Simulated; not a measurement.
Structure: a 4-atom cell of HgBr started from a crystallographic database, at its r2SCAN+rVV10 minimum. The symmetry is I4/mmm (No. 139, tetragonal); a = 4.606 Å, c = 11.261 Å in the conventional setting, 29.86 Å³ an atom. Hg has 1 Hg at 2.58 Å and 1 Br at 2.58 Å; Br has 1 Hg at 2.58 Å.

```
Hg Br
1.0
    -2.30287    2.30287    5.63045
     2.30287   -2.30287    5.63045
     2.30287    2.30287   -5.63045
Hg Br
2 2
Direct
  0.11446 0.11446 0.00000
  0.88554 0.88554 0.00000
  0.34400 0.34400 0.00000
  0.65600 0.65600 0.00000
```

The questions ask for values computed with a plane-wave code on this geometry. The values are computed, non-magnetic, and not measurements.

**Question.** What gap does LDA give, and where are the band edges?

**Answer.** With LDA the valence top lies at S₀–Γ (0.28 of the way from S₀) and the conduction bottom at Γ–M (0.62 of the way from Γ), 1.70 eV higher; the smallest vertical gap, at Γ–M (0.70 of the way from Γ), is 2.46 eV.

**Question.** How does the gap change from LDA to r2SCAN (8×8×8)?

**Answer.** r2SCAN gives an indirect gap of 2.18 eV, from S₀–Γ (0.28 of the way from S₀) to Γ–M (0.62 of the way from Γ); the least direct gap is 2.91 eV at Γ–M (0.70 of the way from Γ). The gap differs by +0.48 eV from LDA's.

**Question.** Estimate the gap with HSE06 on 6×6×6.

**Answer.** With HSE06 the valence top lies at S₀–Γ (0.28 of the way from S₀) and the conduction bottom at Γ–M (0.62 of the way from Γ), 2.73 eV higher; the smallest vertical gap, at Γ–M (0.70 of the way from Γ), is 3.41 eV. The gap differs by +1.03 eV from LDA's.

**Question.** What does PBE0 give for the gap (6×6×6 mesh)?

**Answer.** With PBE0 the valence top lies at S₀–Γ (0.28 of the way from S₀) and the conduction bottom at Γ–M (0.62 of the way from Γ), 3.40 eV higher; the smallest vertical gap, at Γ–M (0.70 of the way from Γ), is 4.07 eV. The gap differs by +1.70 eV from LDA's.

**Question.** What does G0W0@PBE with 356 empty bands, a screening cutoff of 120 eV and a 4×4×4 mesh give?

**Answer.** 3.00 eV (the shift on the mesh added to PBE's least gap). G0W0 moves the gap on the mesh from 1.98 eV (PBE) to 3.14 eV (N to Γ–M (0.50 of the way from Γ)). Renormalisation factors Z lie between 0.72 and 0.81. The G0W0 figures hold for the stated bands, cutoff and mesh and aren't extrapolated.

**Question.** What are ε∞ and the Born charges with PBE?

**Answer.** The clamped-ion dielectric constant comes out as 4.96 along x and y, 9.20 along z. Born charges, averaged over directions: Hg +1.80, Br -1.80 e.

**Question.** Going by these computed values, what does each step up buy?

**Answer.** r2SCAN covers 38 % of the step from PBE to HSE06, while HSE06 needs about 27 times r2SCAN's cost (on a coarser mesh). Among these functionals the gap stays indirect.

Where an edge lies off the special points, it is a point of the mesh or the k point where a search put PBE's edge or least direct gap, reused for the other functionals, whose own edges may lie a little apart; PBE's own value is read along its path and can be a few hundredths of an eV high.

With a shallow d shell on the cation, G0W0 converges slowly in bands and cutoff, so these values are in doubt.

Timing: 10 timed runs behind this (inputs of 4 atoms) took 8.8 s to 7.3 min of wall time each (median 80 s), on 4 threads of Arm Neoverse N1. For example: LDA single point, 8.8 s; PBE band structure, 9 s; r2SCAN single point, 16 s; r2SCAN+rVV10 relaxation, 1.8 min; HSE06 single point, 7.1 min; PBE0 single point, 7.3 min. Launch command: `dft run input.yaml --threads 4 --pin off --max-ram 7372MiB --backend cpu --events-out ev --progress --plain --runs-dir out`. The times give a sense of scale, and aren't a controlled comparison. The hosts were shared, and the program was a development build.
